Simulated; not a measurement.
**EuZn2P2 under changes of volume**

One of the cells (19.771 Å³/atom); the others are scaled copies at fixed shape and fractional positions:

```
Eu Zn P
1.0
     4.06419    0.00000    0.00000
    -2.03209    3.51969    0.00000
     0.00000    0.00000    6.91073
Eu Zn P
1 2 2
Direct
  0.00000 0.00000 0.00000
  0.33333 0.66667 0.63406
  0.66667 0.33333 0.36594
  0.33333 0.66667 0.27023
  0.66667 0.33333 0.72977
```

The cell is a database's computed one.

- Program: an electronic-structure code
- Functional: revPBE
- Dispersion: D3(BJ)
- Potentials or basis: built-in PAW
- Cutoff: 420 eV (not typed: the program's choice for these potentials)
- k mesh: 8 × 8 × 4
- Occupations: fermi-dirac, width 0.05 eV
- Spin: collinear spin, ferromagnetic start
- Starting moments: [7.0, 0.0, 0.0, 0.0, 0.0] μB

| volume (Å³/atom) | energy over the lowest point (meV/atom) | pressure (GPa) | largest force (eV/Å) |
| --- | --- | --- | --- |
| 18.585 | 0.00 | 0.3 | 0.370 |
| 18.980 | 1.37 | -1.3 | 0.296 |
| 19.376 | 6.49 | -2.8 | 0.228 |
| 19.771 | 14.90 | -4.0 | 0.166 |
| 20.167 | 26.27 | -5.2 | 0.108 |
| 20.562 | 40.25 | -6.2 | 0.056 |
| 20.957 | ? | ? | ? |

Problem. What does the run at 20.957 Å³/atom give?

Solution. Energy over the lowest point 56.55 meV/atom; pressure -7.0 GPa; largest force 0.041 eV/Å.

Worked out: A Birch-Murnaghan fit of order 3 (a polynomial in V^(-2/3)) to the other rows has its minimum at 18.65 Å³/atom with B0 = V·E''(V) = 79 GPa and B' = 4.5 at fixed shape and positions, which overstates the stiffness. It gives 56.54 meV/atom at 20.957 Å³/atom, against the run's 56.55, and -dE/dV = -7.0 GPa, against -7.0.

Energies are extrapolated to zero smearing.

Caveats: a cell with one magnetic atom can't hold antiferromagnetic order, which such compounds often take; without U or exact exchange the f levels are misplaced, which can close gaps and shift moments and volumes; pairwise dispersion overbinds metals, which lowers pressure and volume; the PAW data sets come from PBE, with cores solved anew for the run's functional, which leaves a small shift of forces and pressure.

Cost: 7 timed runs behind this (revPBE+D3(BJ) single point; inputs of 5 atoms) needed 6.2 to 7.5 s of wall time each (median 6.6 s), on 2 threads of Intel Xeon Platinum 8581C (Emerald Rapids). Launch command: `dft run input.yaml --threads 2 --pin off --max-ram 5120MiB --backend cpu --events-out ev --progress --plain --runs-dir out`. The hosts were shared with other jobs. The program was a development build.
